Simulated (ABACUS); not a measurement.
# LaSb (Fm-3m) in ABACUS: a series of runs, part 2 of 2

ABACUS 3.10.1.

## Step 3: Equation of state, r2SCAN, 32.12 Å³/atom (volume scaled by 0.94)

run_abacus.py

```python
"""ABACUS run from a structure file: ASE reads it, the script writes STRU, KPT and INPUT."""
import re
import subprocess
import spglib
from ase import Atoms
from ase.io import read
from ase.units import Bohr

atoms = read("LaSb.cif")
cell, frac, numbers = spglib.standardize_cell((atoms.cell[:], atoms.get_scaled_positions(), atoms.numbers), to_primitive=True, symprec=1e-4)
atoms = Atoms(numbers=numbers, cell=cell, scaled_positions=frac, pbc=True)  # the primitive cell
atoms = atoms[(-atoms.numbers).argsort(kind="stable")]  # ABACUS lists atoms element by element
pseudo = {'La': 'La_ONCV_PBE-1.2.upf', 'Sb': 'Sb_ONCV_PBE-1.2.upf'}
orbital = {}
magmoms = None
kmesh = [4, 4, 4]
params = {
    'suffix': 'LaSb',
    'calculation': 'scf',
    'basis_type': 'pw',
    'pseudo_dir': './',
    'symmetry': 1,
    'dft_functional': 'MGGA_X_R2SCAN+MGGA_C_R2SCAN',
    'ecutwfc': 128,
    'pseudo_rcut': 7,
    'nspin': 1,
    'nbands': 17,
    'ks_solver': 'dav',
    'smearing_method': 'fd',
    'smearing_sigma': 0.00367493,
    'scf_thr': 1e-08,
    'scf_nmax': 100,
    'mixing_type': 'broyden',
    'mixing_beta': 0.7,
    'cal_force': 1,
    'cal_stress': 1,
    'mixing_tau': 1,
    'kpar': 4,
}

symbols = atoms.get_chemical_symbols()
elements = list(dict.fromkeys(symbols))
lines = ["ATOMIC_SPECIES"] + [f"{e} {atoms.get_masses()[symbols.index(e)]:.4f} {pseudo[e]}" for e in elements]
if orbital:
    lines += ["", "NUMERICAL_ORBITAL"] + [orbital[e] for e in elements]
lines += ["", "LATTICE_CONSTANT", f"{1 / Bohr:.10f}", "", "LATTICE_VECTORS"]
lines += [" ".join(f"{x:.10f}" for x in v) for v in atoms.cell]
lines += ["", "ATOMIC_POSITIONS", "Direct"]
for e in elements:
    lines += ["", e, "0.0", str(symbols.count(e))]
    for i, p in enumerate(atoms.get_scaled_positions(wrap=False)):
        if symbols[i] == e:
            mag = "" if magmoms is None else " mag " + " ".join(str(x) for x in (magmoms[i] if isinstance(magmoms[i], list) else [magmoms[i]]))
            lines.append(" ".join(f"{x:.10f}" for x in p) + " 1 1 1" + mag)
open("STRU", "w").write("\n".join(lines) + "\n")
open("KPT", "w").write("K_POINTS\n0\nGamma\n%d %d %d 0 0 0\n" % tuple(kmesh))
open("INPUT", "w").write("INPUT_PARAMETERS\n" + "".join(f"{k:<20s}{v}\n" for k, v in params.items()))

done = subprocess.run(['mpirun', '-np', '4', 'abacus'])
if done.returncode:
    raise SystemExit(done.returncode)
log = open("OUT.LaSb/running_scf.log").read()
print("final energy (eV):", re.findall(r"FINAL_ETOT_IS (\S+)", log))
```

LaSb.cif

```cif
data_LaSb
_cell_length_a 6.35751385
_cell_length_b 6.35751385
_cell_length_c 6.35751385
_cell_angle_alpha 90.00000000
_cell_angle_beta 90.00000000
_cell_angle_gamma 90.00000000
_space_group_name_H-M_alt 'Fm-3m'
_space_group_name_Hall '-F 4 2 3'
_space_group_IT_number 225
loop_
_space_group_symop_operation_xyz
'x,y,z'
'-x,-y,-z'
'-y,x,z'
'y,-x,-z'
'-x,-y,z'
'x,y,-z'
'y,-x,z'
'-y,x,-z'
'x,-y,-z'
'-x,y,z'
'-y,-x,-z'
'y,x,z'
'-x,y,-z'
'x,-y,z'
'y,x,-z'
'-y,-x,z'
'z,x,y'
'-z,-x,-y'
'z,-y,x'
'-z,y,-x'
'z,-x,-y'
'-z,x,y'
'z,y,-x'
'-z,-y,x'
'-z,x,-y'
'z,-x,y'
'-z,-y,-x'
'z,y,x'
'-z,-x,y'
'z,x,-y'
'-z,y,x'
'z,-y,-x'
'y,z,x'
'-y,-z,-x'
'x,z,-y'
'-x,-z,y'
'-y,z,-x'
'y,-z,x'
'-x,z,y'
'x,-z,-y'
'-y,-z,x'
'y,z,-x'
'-x,-z,-y'
'x,z,y'
'y,-z,-x'
'-y,z,x'
'x,-z,y'
'-x,z,-y'
'x,y+1/2,z+1/2'
'-x,-y+1/2,-z+1/2'
'-y,x+1/2,z+1/2'
[... 62 lines left out ...]
'-z+1/2,-x,-y+1/2'
'z+1/2,-y,x+1/2'
'-z+1/2,y,-x+1/2'
'z+1/2,-x,-y+1/2'
'-z+1/2,x,y+1/2'
'z+1/2,y,-x+1/2'
'-z+1/2,-y,x+1/2'
'-z+1/2,x,-y+1/2'
'z+1/2,-x,y+1/2'
'-z+1/2,-y,-x+1/2'
'z+1/2,y,x+1/2'
'-z+1/2,-x,y+1/2'
'z+1/2,x,-y+1/2'
'-z+1/2,y,x+1/2'
'z+1/2,-y,-x+1/2'
'y+1/2,z,x+1/2'
'-y+1/2,-z,-x+1/2'
'x+1/2,z,-y+1/2'
'-x+1/2,-z,y+1/2'
'-y+1/2,z,-x+1/2'
'y+1/2,-z,x+1/2'
'-x+1/2,z,y+1/2'
'x+1/2,-z,-y+1/2'
'-y+1/2,-z,x+1/2'
'y+1/2,z,-x+1/2'
'-x+1/2,-z,-y+1/2'
'x+1/2,z,y+1/2'
'y+1/2,-z,-x+1/2'
'-y+1/2,z,x+1/2'
'x+1/2,-z,y+1/2'
'-x+1/2,z,-y+1/2'
'x+1/2,y+1/2,z'
'-x+1/2,-y+1/2,-z'
'-y+1/2,x+1/2,z'
'y+1/2,-x+1/2,-z'
'-x+1/2,-y+1/2,z'
'x+1/2,y+1/2,-z'
'y+1/2,-x+1/2,z'
'-y+1/2,x+1/2,-z'
'x+1/2,-y+1/2,-z'
'-x+1/2,y+1/2,z'
'-y+1/2,-x+1/2,-z'
'y+1/2,x+1/2,z'
'-x+1/2,y+1/2,-z'
'x+1/2,-y+1/2,z'
'y+1/2,x+1/2,-z'
'-y+1/2,-x+1/2,z'
'z+1/2,x+1/2,y'
'-z+1/2,-x+1/2,-y'
'z+1/2,-y+1/2,x'
'-z+1/2,y+1/2,-x'
'z+1/2,-x+1/2,-y'
'-z+1/2,x+1/2,y'
'z+1/2,y+1/2,-x'
'-z+1/2,-y+1/2,x'
'-z+1/2,x+1/2,-y'
'z+1/2,-x+1/2,y'
'-z+1/2,-y+1/2,-x'
'z+1/2,y+1/2,x'
'-z+1/2,-x+1/2,y'
'z+1/2,x+1/2,-y'
'-z+1/2,y+1/2,x'
'z+1/2,-y+1/2,-x'
'y+1/2,z+1/2,x'
'-y+1/2,-z+1/2,-x'
'x+1/2,z+1/2,-y'
'-x+1/2,-z+1/2,y'
'-y+1/2,z+1/2,-x'
'y+1/2,-z+1/2,x'
'-x+1/2,z+1/2,y'
'x+1/2,-z+1/2,-y'
'-y+1/2,-z+1/2,x'
'y+1/2,z+1/2,-x'
'-x+1/2,-z+1/2,-y'
'x+1/2,z+1/2,y'
'y+1/2,-z+1/2,-x'
'-y+1/2,z+1/2,x'
'x+1/2,-z+1/2,y'
'-x+1/2,z+1/2,-y'
loop_
_atom_site_label
_atom_site_type_symbol
_atom_site_symmetry_multiplicity
_atom_site_Wyckoff_symbol
_atom_site_fract_x
_atom_site_fract_y
_atom_site_fract_z
_atom_site_occupancy
La1 La 4 a 0.0000000000 0.0000000000 0.0000000000 1
Sb1 Sb 4 b 0.5000000000 0.0000000000 0.0000000000 1
```

Potentials or basis: SG15 ONCV 1.2 PBE, plane waves.

Run with:

```sh
> OMP_NUM_THREADS=1 python run_abacus.py > log
```

The run converged. Its results:

```yaml
Free_energy: -2782.5180 eV
Pressure: 5.2 GPa
Band_gap_on_the_k_mesh: none (metal or under the smearing width)
```

Caveat: the k mesh is coarse (spacing up to 0.43 Å⁻¹), so the values aren't converged; the potentials were made for another functional, which shifts forces and pressure.

## Step 4: Equation of state, r2SCAN, 33.49 Å³/atom (volume scaled by 0.98)

run_abacus.py is that of step 3.

Changes to LaSb.cif since step 3:

```diff
@@ -1,5 +1,5 @@
 data_LaSb
-_cell_length_a 6.35751385
-_cell_length_b 6.35751385
-_cell_length_c 6.35751385
+_cell_length_a 6.44644164
+_cell_length_b 6.44644164
+_cell_length_c 6.44644164
 _cell_angle_alpha 90.00000000
```

Run with:

```sh
> OMP_NUM_THREADS=1 python run_abacus.py > log
```

The run converged. Its results:

```yaml
Free_energy: -2782.5798 eV
Pressure: 2.2 GPa
Band_gap_on_the_k_mesh: none (metal or under the smearing width)
```

Caveat: the k mesh is coarse (spacing up to 0.42 Å⁻¹), so the values aren't converged; the potentials were made for another functional, which shifts forces and pressure.

## Step 5: Equation of state, r2SCAN, 34.85 Å³/atom (volume scaled by 1.02)

run_abacus.py is that of step 4.

Changes to LaSb.cif since step 4:

```diff
@@ -1,5 +1,5 @@
 data_LaSb
-_cell_length_a 6.44644164
-_cell_length_b 6.44644164
-_cell_length_c 6.44644164
+_cell_length_a 6.53298138
+_cell_length_b 6.53298138
+_cell_length_c 6.53298138
 _cell_angle_alpha 90.00000000
```

Run with:

```sh
> OMP_NUM_THREADS=1 python run_abacus.py > log
```

It converged, with:

| Quantity | Value |
| --- | --- |
| Free energy | -2782.5946 eV |
| Pressure | -0.3 GPa |
| Band gap on the k mesh | none (metal or under the smearing width) |

Caveat: the k mesh is coarse (spacing up to 0.42 Å⁻¹), so the values aren't converged; the potentials were made for another functional, which shifts forces and pressure.

## Step 6: Equation of state, r2SCAN, 36.22 Å³/atom (volume scaled by 1.06)

run_abacus.py is that of step 5.

Changes to LaSb.cif since step 5:

```diff
@@ -1,5 +1,5 @@
 data_LaSb
-_cell_length_a 6.53298138
-_cell_length_b 6.53298138
-_cell_length_c 6.53298138
+_cell_length_a 6.61728722
+_cell_length_b 6.61728722
+_cell_length_c 6.61728722
 _cell_angle_alpha 90.00000000
```

Potentials or basis: SG15 ONCV 1.2 PBE, plane waves.

Run with:

```sh
> OMP_NUM_THREADS=1 python run_abacus.py > log
```

Hardware: 4 MPI ranks of Intel Xeon 6975P-C (Granite Rapids), shared host.

It converged, with:

* Free energy: -2782.5713 eV
* Pressure: -2.3 GPa
* Band gap on the k mesh: none (metal or under the smearing width)

Caveat: the k mesh is coarse (spacing up to 0.41 Å⁻¹), so the values aren't converged; the potentials were made for another functional, which shifts forces and pressure.

## Step 7: Equation of state, r2SCAN

This step only gathers the single runs of the series.

What came out:

```yaml
Equilibrium_volume: 34.66 Å³/atom
Bulk_modulus: 58 GPa
Pressure_derivative_of_the_bulk_modulus: "4.3 (rough: it moves with the points fitted)"
```

Energy against volume, from the lowest point:
| volume (Å³/atom) | energy (meV/atom) |
| --- | --- |
| 32.120 | 38.33 |
| 33.487 | 7.41 |
| 34.853 | 0.00 |
| 36.220 | 11.68 |

Caveat: the k mesh is coarse (spacing up to 0.42 Å⁻¹), so the values aren't converged; the potentials were made for another functional, which shifts forces and pressure. The run has no spin-orbit coupling, so splittings on La, Sb are missing.
